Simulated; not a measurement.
## AlCu$_{3}$: enthalpy against pressure

AlCu$_{3}$, Fm-3m, a = 5.854 Å. The structure is a Materials Project entry; whether it is the stable form wasn't checked. The program: PBE, PAW, 420 eV, Γ-centred 12×12×12 mesh on 4 atoms, Gaussian smearing 0.10 eV; no spin polarisation. Cell and atoms are relaxed at each pressure, and no other structure is tried, so the rows at high pressure may lie past a change of phase. y is the enthalpy over the state at zero pressure; there V0 = 12.541 Å³/atom. The pressures are the targets, met within 0.05 GPa.

| P (GPa) | y (eV/atom) |
| --- | --- |
| -2.0 | -0.1577 |
| 0.0 | 0.0000 |
| 2.0 | 0.1554 |
| 5.0 | 0.3844 |
| 10.0 | 0.7567 |
| 20.0 | ? |
| 40.0 | 2.8136 |

Fit y = c1 P + c2 P² + c3 P³ to the other rows, say what c1 and c2 mean, and predict the missing value.

Least squares on the rows shown. y = 0.078240 P − 0.00027740 P² + 1.9973×10⁻⁶ P³. Since dH/dP = V, c1 is V0: 0.078240 eV/GPa × 160.2 = 12.534 Å³ against 12.541; c2 = −V0/(2B0) gives B0 = 141 GPa, where a Birch–Murnaghan fit to the volumes of the same runs (not shown) gives 133 GPa: a cubic over this range folds the higher terms into c2. At P = 20.0 the fit asked for gives 1.4698 eV/atom. The run gave 1.4717 eV/atom, so the fit is 0.0019 eV/atom too low, 0.064 % of the span of the series, against an rms of 0.00007 eV/atom on the fitted rows. With a term in P⁴ added, a fit to the same known rows predicts 1.4725 eV/atom, a smaller miss on the other side.

The mesh isn't the same in all rows (12×12×12, 14×14×14).

Time and hardware: 7 of the runs behind this (inputs of 4 atoms) took 19 to 33 s of wall time each (median 26 s), on one thread of Arm Neoverse V2 or Intel Xeon 6975P-C (Granite Rapids). Among them: PBE cell relaxation, 19 s. Launch command: `dft run input.yaml --threads 1 --pin off --max-ram 2560MiB --backend cpu --events-out ev --progress --plain --runs-dir out`. The hosts were shared with other jobs. The program was a development build.
